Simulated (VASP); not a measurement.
Write the native input for VASP 6.6.1 that does the following.

```
Task                   : relaxation of cell and atoms
Functional             : PBEsol
Potentials or basis    : VASP PAW PBE potentials, release 64 (Sc_sv, Ga_d)
Cutoff                 : 350 eV
k mesh                 : 10 × 10 × 10
Occupations            : gaussian, width 0.1 eV
Spin                   : no spin polarisation
Further INCAR settings : ALGO = Fast; EDIFF = 1e-07; IBRION = 2; EDIFFG = -0.002; NSW = 80; ISIF = 3
```

The structure of ScGa3 lies in POSCAR:

```
ScGa3                                   
1.0
    4.0445238071     -0.0000000000      0.0000000000
   -0.0000000000      4.0445238071     -0.0000000000
   -0.0000000000      0.0000000000      4.0445238071
  Sc              Ga            
     1     3
Direct
     0.0000000000000000    1.0000000000000000    0.0000000000000000
     1.0000000000000000    0.5000000000000000    0.5000000000000000
     0.5000000000000000    0.0000000000000000    0.5000000000000000
     0.5000000000000000    0.5000000000000000    0.0000000000000000
```

These files were run (other wordings do the same):

INCAR

```
SYSTEM = ScGa3
PREC = Accurate
ENCUT = 350
EDIFF = 1E-7
ISMEAR = 0
SIGMA = 0.1
LREAL = .FALSE.
LASPH = .TRUE.
NELM = 100
ALGO = Fast
ISIF = 3
LWAVE = .FALSE.
LCHARG = .FALSE.
GGA = PS
IBRION = 2
NSW = 80
EDIFFG = -0.002
```

KPOINTS

```
Automatic mesh
0
G
  10 10 10
  0 0 0
```

Potentials or basis: VASP PAW PBE potentials, release 64 (Sc_sv, Ga_d).

Launch:

```console
$ cat potpaw_PBE.64/Sc_sv/POTCAR potpaw_PBE.64/Ga_d/POTCAR > POTCAR
$ mpirun -np 1 vasp_std > vasp.out
```

Results of the run:

The pressure after relaxing is 0.0 GPa and the band gap on the k mesh is none (metal or under the smearing width).

Caveat: the cutoff is under 1.25 times the usual one of these potentials, so pressure, stress and relaxed cells hold a basis-set (Pulay) error; the relaxation stopped at its first step, so nothing moved; the PAW data sets were made with another functional, which shifts forces and pressure a little.

It took 39 s on 1 thread of Intel(R) Xeon(R) 6975P-C (Granite Rapids), on a shared host, peak memory 0.18 GiB.
